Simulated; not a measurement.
# TaN: a single-point run

The task is a single-point run on TaN. The structure is shown as the input types it.

Computed with an electronic-structure code (DFT, r2SCAN, all-electron LAPW, scalar-relativistic, unless a step's input says otherwise).

### Step 1. Starting point

It takes space group P-6m2 (No. 187, hexagonal). The conventional cell has a = 2.940 Å, b = 2.940 Å, c = 2.890 Å, α = 90.00°, β = 90.00°, γ = 120.00°. Around Ta (site symmetry -6m2) lie 6 N at 2.23 Å. N (site symmetry -6m2) is surrounded by 6 Ta at 2.23 Å.

Structure file:

```xyz
2
Lattice="2.9399 0.0000 0.0000 -1.4700 2.5461 0.0000 0.0000 0.0000 2.8902" Properties=species:S:1:pos:R:3 pbc="T T T"
Ta    0.0000    0.0000    1.4451
N     1.4700    0.8487    0.0000
```

### Step 2. The run

The input, input.yaml:

```yaml
crystal:
  lattice:
    - [2.9399421781, 0.0, 0.0]
    - [-1.4699710891, 2.5460646119, 0.0]
    - [0.0, 0.0, 2.89017508]
  atoms:
    - { symbol: Ta, position: [0.0, 0.0, 0.5] }
    - { symbol: "N", position: [0.6666666667, 0.3333333333, 0.0] }
kpoints:
  mp_grid: { grid: [13, 13, 11] }
scf:
  occupations: { method: gaussian, width: 5.0 }
  max_iter: 75
hamiltonian:
  xc: r2scan
  pseudopotentials:
    kind: all_electron
    lapw: { basis_error: 0.001 }
    nuclear_model: point
output:
  forces: true
  stress: true
  eigenvalues: true
```

The run is started by

```sh
dft run input.yaml --threads 1 --pin off --max-ram 2048MiB --backend cpu --events-out ev --progress --plain --runs-dir out
```

What happens when this is run?

The run converged and reported no error. It gives a pressure of 45 GPa, which is large; a structure far from rest gives such values too, whatever the setting.

The suspect setting: scf.occupations.method is gaussian; scf.occupations.width is 5.0. A smearing this wide moves electrons out of filled levels into empty ones.

Run again and compare: set scf.occupations.method to fermi_dirac and scf.occupations.width to 0.05.

Cost: of two timed runs behind this (inputs of 2 atoms), the shorter needed 61 s of wall time and the longer 87 s, on one thread of Arm Neoverse V1. The hosts were shared with other jobs. The program was a development build.
